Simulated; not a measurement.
# TiH2: lattice vibrations and screening

This session takes TiH2 and sets out to find the equilibrium cell, tighten the relaxation for response calculations, compute the phonons at Γ and, if it has a gap, its response to an electric field and read the electric field gradients at the nuclei.

Program: an electronic-structure code. Level of theory: DFT PBE, scalar-relativistic, plane waves, PAW. These are calculated values, not measurements.

## 1. Starting point

It takes space group I4/mmm (No. 139, tetragonal). Conventional cell: a = 3.193 Å, b = 3.193 Å, c = 4.267 Å, α = 90.00°, β = 90.00°, γ = 90.00°. Around Ti (site symmetry 4/mmm) lie 8 H at 1.92 Å. H (site symmetry -4m2) has 4 Ti at 1.92 Å as nearest neighbours.

Structure file:

```cif
data_structure
_symmetry_space_group_name_H-M 'P 1'
_symmetry_Int_Tables_number 1
_cell_length_a 3.1064
_cell_length_b 3.1064
_cell_length_c 3.1064
_cell_angle_alpha 118.146
_cell_angle_beta 118.146
_cell_angle_gamma 93.243
_cell_volume 21.75
loop_
_atom_site_label
_atom_site_type_symbol
_atom_site_fract_x
_atom_site_fract_y
_atom_site_fract_z
_atom_site_occupancy
Ti1 Ti 0.00000 0.00000 0.00000 1
H1 H 0.75000 0.25000 0.50000 1
H2 H 0.25000 0.75000 0.50000 1
```

Source of the structure: the Crystallography Open Database.

## 2. A first look at the start

The input, input.yaml:

```yaml
crystal:
  lattice:
    - [-1.5965, 1.5965, 2.1335]
    - [1.5965, -1.5965, 2.1335]
    - [1.5965, 1.5965, -2.1335]
  atoms:
    - { symbol: Ti, position: [0.0, 0.0, 0.0] }
    - { symbol: H, position: [0.75, 0.25, 0.5] }
    - { symbol: H, position: [0.25, 0.75, 0.5] }
basis:
  ecutwfc: 420
kpoints:
  mp_grid: { grid: [8, 8, 8] }
hamiltonian:
  xc: pbe
scf:
  occupations: { method: gaussian, width: 0.1 }
output:
  forces: true
  stress: true
  eigenvalues: true
```

The run is started by

```bash
dft run input.yaml --threads 1 --pin off --max-ram 2560MiB --backend cpu --events-out ev --progress --plain --runs-dir out
```

The program printed, cut to the lines that bear on the results:

```text
[...]
SCF converged after 6 iterations
Free energy (F): -2532.894680 eV
[...]
E sigma→0 (E₀):  -2532.890932 eV
Entropy (-TS):   -0.007496 eV (-2.499 meV/atom)
Fermi energy:    11.925086 eV
[...]
--- Forces (eV/Å), atoms counted from 1 ---
  atom   1  Ti    -0.00000000     0.00000000     0.00000000
  atom   2  H      0.00000000    -0.00000000     0.00000000
  atom   3  H     -0.00000000    -0.00000000     0.00000000
[...]
--- Stress (GPa, compression-positive) ---
       -0.889751       0.000000       0.000000
        0.000000      -0.889751       0.000000
        0.000000       0.000000      -1.325727
  P = ⅓ Tr σ = -1.0351 GPa (-10.351 kbar)
--- Band table (eV; the first three rows and the last of 59) ---
  k-point 0: bands = ["-45.3100", "-21.3975", "-21.3975", "-21.3814", "1.4030", "11.5833", "11.5833", "11.8699", "12.4360", "13.1931", "13.5986"]
[...]
```


From the probe: pressure -1.0 GPa, largest force 0.00 eV/Å, gap on this mesh none (metal). By this gap the next run takes a mesh of 18×18×18.

## 3. The relaxation

Changes to input.yaml since step 2:

```diff
@@ -12,3 +12,3 @@
 kpoints:
-  mp_grid: { grid: [8, 8, 8] }
+  mp_grid: { grid: [18, 18, 18] }
 hamiltonian:
@@ -21 +21,10 @@
   eigenvalues: true
+  write_density: true
+  write_potential: true
+  elf: true
+  volumetric_format: npy
+relax:
+  adjacent_minimum: "off"
+  f_tol: 0.005
+  max_steps: 80
+  cell: { stress_tol: 0.05 }
```

The run is started by

```bash
dft run input.yaml --threads 1 --pin off --max-ram 2560MiB --backend cpu --events-out ev --progress --plain --runs-dir out
```

The program printed:

```text
Warning: RAYON_NUM_THREADS=1 ignored (pool sized by the plan → 1); use --threads N
Engine: dft, x86_64-unknown-linux-gnu
Pseudopotentials: kind: paw
Pseudopotential: Ti, paw, valence charge 12, recommended cutoff 420 eV (normal), Ti.paw
Pseudopotential: H, paw, valence charge 1, recommended cutoff 420 eV (normal), H.paw
Functional definition: PBE
  parameter kappa = 0.804
  parameter beta = 0.06672455060314922
  exchange = pbe_x(kappa = kappa, mu = beta*pi^2/3)
  correlation = pbe_c(beta = beta)
Crystal: 3 atoms, lattice volume = 21.752 Å³
Basis set: ecut = 420 eV, 427 PW (Γ), exchange–correlation on 48×48×48 points (8 copies of the dense FFT grid, shifted against one another)
Bands: 11, of which v1, the nominal top of the filled ones, is band 7 counted from 1 (6 counted from 0)
Symmetry: 16 space group operations
Space group: I4/mmm (ITA 139), of the structure as read, at distance tolerance 2.8e-5 Å
k-points: 480 of 5832
Non-local potential: Ti, projectors of the file, l = 0: 3, l = 1: 2, l = 2: 3, l = 3: 1
Non-local potential: H, projectors of the file, l = 0: 2, l = 1: 1
PAW form: soft (Blöchl's): semilocal exchange-correlation on the pseudo side does not see the compensation charge
PAW one-centre angular grid: Ti, 590 points (default); XC on 64 Gauss nodes
PAW one-centre angular grid: H, 110 points (default); XC on 64 Gauss nodes
Initial density: superposition of atomic densities (neutral atoms: chi_scale 0, normalization atom), corrected by the library's trained network
Initial wavefunctions: pseudopotential atomic-orbital guess
Functional: x = pbe(κ = 0.804, μ = 0.2195149727645171), c = pbe(β = 0.06672455060314922)
SCF iter   1: F=—  HF=-2532.895958 eV  |F-HF|=—  |Δ(HF+E_count)|=         —  Δρ=5.56e-3  dr2=2.80e-3  ethr=1.77e-3  ⟨swp⟩=4.2  Hψ=27375  notcnv=0
preconditioner: auto → none  [metal: Δε(μ)=0.008 eV  Ē_g=6.916 eV  σ=0.100 eV  W_gap=0.05  n_scr=8 (ndim 8)  ℏωp=19.5 eV  f_vac=0.000  D(μ)=1.36/eV (n_scr^D=14)  sad-step TF]
SCF iter   2: F=—  HF=-2532.895910 eV  |F-HF|=—  |Δ(HF+E_count)|=   4.79e-5  Δρ=3.27e-3  dr2=1.02e-3  ethr=2.00e-5  ⟨swp⟩=1.0  Hψ=9120  notcnv=0
SCF iter   3: F=—  HF=-2532.896084 eV  |F-HF|=—  |Δ(HF+E_count)|=   1.74e-4  Δρ=6.09e-4  dr2=7.77e-5  ethr=7.29e-6  ⟨swp⟩=2.6  Hψ=6674  notcnv=0
SCF iter   4: F=—  HF=-2532.896056 eV  |F-HF|=—  |Δ(HF+E_count)|=   2.78e-5  Δρ=2.66e-4  dr2=1.29e-5  ethr=5.55e-7  ⟨swp⟩=2.1  Hψ=8122  notcnv=0
SCF iter   5: F=—  HF=-2532.896054 eV  |F-HF|=—  |Δ(HF+E_count)|=   2.14e-6  Δρ=8.03e-5  dr2=1.04e-6  ethr=9.25e-8  ⟨swp⟩=2.2  Hψ=6238  notcnv=0
SCF iter   6: F=-2532.896054 eV  HF=-2532.896054 eV  |F-HF|=1.26e-8  |Δ(HF+E_count)|=   1.34e-7  Δρ=1.27e-5  dr2=2.29e-8  ethr=7.14e-10  ⟨swp⟩=5.7  Hψ=28599  notcnv=0
SCF 1 converged in 6 iterations: F = -2532.896054 eV  dr2 = 2.29e-8
relax step   1: F+E_penalty+E_count = -2532.89605363 eV  Δ(F+E_penalty+E_count) = +0.000e0 eV  max|allowed force component| = 2.530e-19 eV/Å  Δτ_max = 0.0000 Å  P = -1.032 GPa  Ω = 21.752 Å³  (6 SCF iters, dr2 threshold 1.00e-7 eV, accepted)
Crystal: 3 atoms, lattice volume = 21.518 Å³
Basis set: ecut = 420 eV, 411 PW (Γ), exchange–correlation on 48×48×48 points (8 copies of the dense FFT grid, shifted against one another)
Initial density: handed on by an earlier stage of this run
Initial wavefunctions: those handed on with the density
iter 1 solved again at ethr=3.40e-6 eV; its pass at ethr=3.10e-3 eV (dr2=4.76e-4 eV) is discarded
SCF iter   1: F=—  HF=-2532.897345 eV  |F-HF|=—  |Δ(HF+E_count)|=         —  Δρ=1.69e-3  dr2=4.72e-4  ethr=3.40e-6  ⟨swp⟩=1.5  Hψ=33363  notcnv=0
preconditioner: auto → none  [metal: Δε(μ)=0.004 eV  Ē_g=7.005 eV  σ=0.100 eV  W_gap=0.02  n_scr=8 (ndim 8)  ℏωp=19.6 eV  f_vac=0.000  D(μ)=1.23/eV (n_scr^D=14)]
SCF iter   2: F=—  HF=-2532.897234 eV  |F-HF|=—  |Δ(HF+E_count)|=   1.12e-4  Δρ=7.56e-4  dr2=7.54e-5  ethr=3.37e-6  ⟨swp⟩=3.0  Hψ=8929  notcnv=0
SCF iter   3: F=—  HF=-2532.897209 eV  |F-HF|=—  |Δ(HF+E_count)|=   2.51e-5  Δρ=3.33e-4  dr2=9.21e-6  ethr=5.38e-7  ⟨swp⟩=2.8  Hψ=8520  notcnv=0
SCF iter   4: F=—  HF=-2532.897209 eV  |F-HF|=—  |Δ(HF+E_count)|=   5.14e-7  Δρ=8.21e-5  dr2=4.28e-7  ethr=6.58e-8  ⟨swp⟩=2.0  Hψ=6185  notcnv=0
SCF iter   5: F=-2532.897209 eV  HF=-2532.897209 eV  |F-HF|=1.34e-9  |Δ(HF+E_count)|=   1.56e-7  Δρ=8.24e-6  dr2=4.57e-9  ethr=2.14e-9  ⟨swp⟩=8.0  Hψ=31433  notcnv=0
SCF 2 converged in 5 iterations: F = -2532.897209 eV  dr2 = 4.57e-9
relax step   2: F+E_penalty+E_count = -2532.89720941 eV  Δ(F+E_penalty+E_count) = -1.156e-3 eV  max|allowed force component| = 1.084e-19 eV/Å  Δτ_max = 0.0000 Å  P = +0.414 GPa  Ω = 21.518 Å³  energy of the carried Pulay correction = +3.019e-4 eV  (5 SCF iters, dr2 threshold 3.00e-7 eV, accepted)
Crystal: 3 atoms, lattice volume = 21.558 Å³
iter 1 solved again at ethr=2.43e-7 eV; its pass at ethr=3.10e-3 eV (dr2=3.40e-5 eV) is discarded
SCF iter   1: F=—  HF=-2532.897384 eV  |F-HF|=—  |Δ(HF+E_count)|=         —  Δρ=6.32e-4  dr2=3.41e-5  ethr=2.43e-7  ⟨swp⟩=2.1  Hψ=33498  notcnv=0
preconditioner: auto → none  [metal: Δε(μ)=0.003 eV  Ē_g=6.974 eV  σ=0.100 eV  W_gap=0.02  n_scr=8 (ndim 8)  ℏωp=19.6 eV  f_vac=0.000  D(μ)=1.17/eV (n_scr^D=14)]
SCF iter   2: F=—  HF=-2532.897375 eV  |F-HF|=—  |Δ(HF+E_count)|=   9.36e-6  Δρ=3.04e-4  dr2=6.42e-6  ethr=2.43e-7  ⟨swp⟩=2.3  Hψ=7138  notcnv=0
SCF iter   3: F=—  HF=-2532.897375 eV  |F-HF|=—  |Δ(HF+E_count)|=   1.41e-7  Δρ=1.42e-4  dr2=1.55e-6  ethr=4.58e-8  ⟨swp⟩=2.3  Hψ=8305  notcnv=0
SCF iter   4: F=-2532.897375 eV  HF=-2532.897375 eV  |F-HF|=6.07e-10  |Δ(HF+E_count)|=   8.66e-9  Δρ=1.35e-5  dr2=1.46e-8  ethr=2.14e-9  ⟨swp⟩=5.8  Hψ=28378  notcnv=0
SCF 3 converged in 4 iterations: F = -2532.897375 eV  dr2 = 1.46e-8
relax step   3: F+E_penalty+E_count = -2532.89737521 eV  Δ(F+E_penalty+E_count) = -1.658e-4 eV  max|allowed force component| = 7.228e-20 eV/Å  Δτ_max = 0.0000 Å  P = +0.098 GPa  Ω = 21.558 Å³  energy of the carried Pulay correction = +2.530e-4 eV  (4 SCF iters, dr2 threshold 3.00e-7 eV, accepted)
Crystal: 3 atoms, lattice volume = 21.569 Å³
iter 1 solved again at ethr=3.88e-8 eV; its pass at ethr=3.10e-3 eV (dr2=5.43e-6 eV) is discarded
SCF iter   1: F=—  HF=-2532.897389 eV  |F-HF|=—  |Δ(HF+E_count)|=         —  Δρ=2.85e-4  dr2=5.11e-6  ethr=3.88e-8  ⟨swp⟩=2.1  Hψ=32696  notcnv=0
preconditioner: auto → none  [metal: Δε(μ)=0.004 eV  Ē_g=6.976 eV  σ=0.100 eV  W_gap=0.02  n_scr=8 (ndim 8)  ℏωp=19.6 eV  f_vac=0.000  D(μ)=1.14/eV (n_scr^D=14)]
SCF iter   2: F=—  HF=-2532.897383 eV  |F-HF|=—  |Δ(HF+E_count)|=   6.00e-6  Δρ=1.42e-4  dr2=1.13e-6  ethr=3.65e-8  ⟨swp⟩=2.2  Hψ=6183  notcnv=0
SCF iter   3: F=—  HF=-2532.897383 eV  |F-HF|=—  |Δ(HF+E_count)|=   3.96e-7  Δρ=6.35e-5  dr2=6.56e-7  ethr=8.07e-9  ⟨swp⟩=2.0  Hψ=8395  notcnv=0
SCF iter   4: F=-2532.897383 eV  HF=-2532.897383 eV  |F-HF|=3.66e-10  |Δ(HF+E_count)|=   1.85e-7  Δρ=5.02e-6  dr2=2.21e-9  ethr=3.82e-10  ⟨swp⟩=5.6  Hψ=28042  notcnv=0
SCF 4 converged in 4 iterations: F = -2532.897383 eV  dr2 = 2.21e-9
relax step   4: F+E_penalty+E_count = -2532.89738289 eV  Δ(F+E_penalty+E_count) = -7.676e-6 eV  max|allowed force component| = 1.807e-19 eV/Å  Δτ_max = 0.0000 Å  P = +0.002 GPa  Ω = 21.569 Å³  energy of the carried Pulay correction = +2.408e-4 eV  (4 SCF iters, dr2 threshold 5.34e-8 eV, accepted)
Initial wavefunctions: pseudopotential atomic-orbital guess (no wavefunctions were taken with the density)
iter 1 solved again at ethr=1.62e-9 eV; its pass at ethr=3.10e-3 eV (dr2=2.26e-7 eV) is discarded
SCF iter   1: F=—  HF=-2532.897159 eV  |F-HF|=—  |Δ(HF+E_count)|=         —  Δρ=9.39e-5  dr2=7.86e-8  ethr=1.62e-9  ⟨swp⟩=3.0  Hψ=42140  notcnv=0
preconditioner: auto → none  [metal: Δε(μ)=0.004 eV  Ē_g=6.977 eV  σ=0.100 eV  W_gap=0.02  n_scr=8 (ndim 8)  ℏωp=19.6 eV  f_vac=0.000  D(μ)=1.13/eV (n_scr^D=14)]
SCF iter   2: F=—  HF=-2532.897157 eV  |F-HF|=—  |Δ(HF+E_count)|=   2.08e-6  Δρ=4.72e-5  dr2=2.10e-8  ethr=5.61e-10  ⟨swp⟩=2.0  Hψ=6353  notcnv=0
SCF iter   3: F=—  HF=-2532.897159 eV  |F-HF|=—  |Δ(HF+E_count)|=   1.38e-6  Δρ=5.66e-6  dr2=5.55e-9  ethr=1.50e-10  ⟨swp⟩=2.0  Hψ=6744  notcnv=0
SCF iter   4: F=-2532.897159 eV  HF=-2532.897159 eV  |F-HF|=3.18e-11  |Δ(HF+E_count)|=   1.37e-9  Δρ=6.56e-7  dr2=2.82e-11  ethr=1.00e-12  ⟨swp⟩=4.7  Hψ=24789  notcnv=0
SCF 5 converged in 4 iterations: F = -2532.897159 eV  dr2 = 2.82e-11
relax step   5: F+E_penalty+E_count = -2532.89715865 eV  Δ(F+E_penalty+E_count) = +2.242e-4 eV  max|allowed force component| = 1.084e-19 eV/Å  Δτ_max = 0.0000 Å  P = -0.001 GPa  Ω = 21.569 Å³  stress off target by 4.21e-3 GPa  SCF on the basis re-selected at this cell (its energy is not comparable with the rows above)  (4 SCF iters)
basis re-selected at this cell: Δ(F+E_penalty+E_count) = +2.242e-4 eV, ΔP = -0.004 GPa vs the last step (what re-selecting the basis moved, of the pressure what is left beyond the Pulay correction that the steps carried, after the strain that the cell walked since its last selection, with what the two solves' SCF thresholds leave and, on support functions, any second-order correction that the steps lacked; it is no measure of the basis error at this ecutwfc). This SCF's stress stands 4.21e-3 GPa from its target on what of the cell is left free (relax.cell.stress_tol is 5.00e-2 GPa) and its largest allowed force component is 1.08e-19 eV/Å (relax.f_tol is 5.00e-3 eV/Å): within both
SCF converged after 4 iterations
Free energy (F): -2532.897159 eV
Harris-Foulkes:  -2532.897159 eV  (|F-HF|=3.18e-11)
Internal energy: -2532.891488 eV  (E = F + TS)
E sigma→0 (E₀):  -2532.894324 eV
Entropy (-TS):   -0.005670 eV (-1.890 meV/atom)
Fermi energy:    12.055682 eV
--- Per-component energies (eV) ---
  E_band       = -173.129652
  E_kinetic    = 302.571965
  E_local      = -879.170494  (includes V_loc(G=0)·N_el)
  E_nonlocal   = 10.413667
  E_hartree    = 356.402543
  E_xc         = -117.265415
  E_vxc        = -147.719732  (∫ρ·V_xc dr)
  E_paw        = -1048.593221  (= ΣΔE_a)
  E_vpaw       = -172.027875  (= ΣTr[D̂ρ^β])
  E_aug_tail   = -0.002366  (compensation charges beyond the density's cutoff)
  E_ewald      = -1157.248167
  E_smearing   = -0.005670  (= −TS)
  E_closure    = 0.000000  (closes the sum)
  Σ components = -2532.897159   (vs F -2532.897159, Δ=0.00e0)
--- Forces (eV/Å), atoms counted from 1 ---
  atom   1  Ti     0.00000000     0.00000000     0.00000000
  atom   2  H      0.00000000     0.00000000     0.00000000
  atom   3  H      0.00000000     0.00000000     0.00000000
  max |Σ_I F_I| component: 3.25e-19 eV/Å
--- Stress (GPa, compression-positive) ---
        0.000102      -0.000000       0.000000
       -0.000000       0.000102       0.000000
        0.000000       0.000000      -0.004212
  P = ⅓ Tr σ = -0.0013 GPa (-0.013 kbar)
--- Band table (eV; the first three rows and the last of 480) ---
  k-point 0: bands = ["-45.1767", "-21.2615", "-21.2615", "-21.2395", "1.4775", "11.6842", "11.6842", "12.0510", "12.5976", "13.2617", "13.7788"]
  k-point 1: bands = ["-45.1745", "-21.2741", "-21.2643", "-21.2438", "1.5756", "10.9201", "11.7416", "12.0911", "13.2088", "13.4273", "13.7630"]
  k-point 2: bands = ["-45.1681", "-21.3102", "-21.2724", "-21.2564", "1.8652", "9.9186", "11.9125", "12.2115", "13.0000", "13.7659", "14.6158"]
  k-point 479: bands = ["-45.0892", "-21.6273", "-21.4245", "-21.4245", "5.6645", "7.4872", "9.1079", "14.4236", "14.4869", "14.4869", "19.0528"]
--- Relaxed structure (4 steps of the walk, 4 accepted, 1 SCFs on fresh bases) ---
  F+E_penalty+E_count = -2532.89715865 eV   max|allowed force component| = 1.084e-19 eV/Å   (the final SCF, on the basis selected at the relaxed cell)
  cell:  # Å, volume = 21.5687 Å³
    - [-1.6008293311474042, 1.6008293311474042, 2.104140234666204]
    - [1.6008293311474042, -1.6008293311474042, 2.104140234666204]
    - [1.6008293311474042, 1.6008293311474042, -2.104140234666204]
  atoms:
    - { symbol: Ti, position: [-5.799008292263754e-36, -8.347318141017534e-35, -7.798832548643701e-35] }
    - { symbol: H, position: [0.7500000000000001, 0.24999999999999994, 0.5000000000000001] }
    - { symbol: H, position: [0.24999999999999994, 0.7500000000000001, 0.5000000000000001] }
```


The steps of the relaxation:

| step | energy from step 1 (eV/cell) | largest force component (eV/Å) | pressure (GPa) | volume (Å³) |
| --- | --- | --- | --- | --- |
| 1 | 0.0000 | 0.0000 | -1.03 | 21.75 |
| 2 | -0.0012 | 0.0000 | 0.41 | 21.52 |
| 3 | -0.0013 | 0.0000 | 0.10 | 21.56 |
| 4 | -0.0013 | 0.0000 | 0.00 | 21.57 |
| 5 | -0.0011 | 0.0000 | 0.00 | 21.57 |

Step 1 is the start. Step 5 repeats the geometry before it on a plane-wave basis chosen anew for that cell, so its energy need not be comparable with the rows above.

Lengths and angles in the start's conventional setting:

|  | before | after | change |
| --- | --- | --- | --- |
| a (Å) | 3.193 | 3.202 | +0.3 % |
| b (Å) | 3.193 | 3.202 | +0.3 % |
| c (Å) | 4.267 | 4.208 | -1.4 % |
| volume (Å³/atom) | 7.25 | 7.19 | -0.8 % |
| shortest distance (Å) | 1.920 | 1.916 | -0.2 % |
| space group (0.01 Å) | I4/mmm | I4/mmm | same |

The run keeps the 16 symmetry operations of the start, so it could not have lowered the symmetry.

The maps below are laid out on this run's own conventional cell (a, b, c = 3.202, 3.202, 4.208 Å).

Density in a lattice plane of the grid's cell (edges 3.20 and 4.21 Å, at 0.000 of the third edge), which holds Ti and H.

Values in e/Å³, 12 rows by 10 columns:
```
 7.91  5.65  1.77  0.39  0.29  0.32  0.29  0.39  1.77  5.65
 2.22  1.44  0.53  0.37  0.61  0.91  0.61  0.37  0.53  1.44
 0.30  0.26  0.25  0.39  0.96  1.83  0.96  0.39  0.25  0.26
 0.13  0.14  0.18  0.29  0.59  0.91  0.59  0.29  0.18  0.14
 0.10  0.11  0.13  0.19  0.27  0.32  0.27  0.19  0.13  0.11
 0.10  0.10  0.12  0.15  0.19  0.20  0.19  0.15  0.12  0.10
 0.10  0.11  0.13  0.19  0.27  0.32  0.27  0.19  0.13  0.11
 0.13  0.14  0.18  0.29  0.59  0.91  0.59  0.29  0.18  0.14
 0.30  0.26  0.25  0.39  0.96  1.83  0.96  0.39  0.25  0.26
 2.22  1.44  0.53  0.37  0.61  0.91  0.61  0.37  0.53  1.44
 7.91  5.65  1.77  0.39  0.29  0.32  0.29  0.39  1.77  5.65
10.18  8.21  2.95  0.47  0.21  0.20  0.21  0.47  2.95  8.21
```
Columns run along the first of these edges and rows up along the second, over one cell in 10 and 12 even steps from the bottom left corner. Atoms in the plane (fractional): Ti at (0.00, 0.00), H at (0.50, 0.75), H at (0.50, 0.25).

ELF in the same plane.

Values, 12 rows by 10 columns:
```
0.41 0.57 0.46 0.12 0.38 0.63 0.38 0.12 0.46 0.57
0.54 0.43 0.19 0.35 0.87 0.97 0.87 0.35 0.19 0.43
0.13 0.12 0.20 0.70 0.98 1.00 0.98 0.70 0.20 0.12
0.15 0.19 0.33 0.69 0.93 0.97 0.93 0.69 0.33 0.19
0.28 0.29 0.32 0.42 0.56 0.63 0.56 0.42 0.32 0.29
0.33 0.31 0.29 0.25 0.23 0.23 0.23 0.25 0.29 0.31
0.28 0.29 0.32 0.42 0.56 0.63 0.56 0.42 0.32 0.29
0.15 0.19 0.33 0.69 0.93 0.97 0.93 0.69 0.33 0.19
0.13 0.12 0.20 0.70 0.98 1.00 0.98 0.70 0.20 0.12
0.54 0.43 0.19 0.35 0.87 0.97 0.87 0.35 0.19 0.43
0.41 0.57 0.46 0.12 0.38 0.63 0.38 0.12 0.46 0.57
0.00 0.33 0.55 0.14 0.13 0.23 0.13 0.14 0.55 0.33
```
Columns run along the first of these edges and rows up along the second, over one cell in 10 and 12 even steps from the bottom left corner. Atoms in the plane (fractional): Ti at (0.00, 0.00), H at (0.50, 0.75), H at (0.50, 0.25).

Both are smooth fields of the valence electrons: close to the nuclei they are not physical.

Maxima of ELF outside the ion cores: 1.00 at H.

[end of part 1 of 3]

Cost: 5 timed runs behind this took 0.63 s to 1.9 min of wall time each (median 21 s), on one thread of Intel Xeon 6975P-C (Granite Rapids) or Intel Xeon Platinum 8488C (Sapphire Rapids). For example: PBE single point (3 atoms), 0.63 s; PBE cell relaxation (2 runs, 3 atoms), 21 to 76 s each; PBE phonon run, 1.9 min. This isn't a like-for-like benchmark. The hosts were shared with other jobs. The program was a development build.
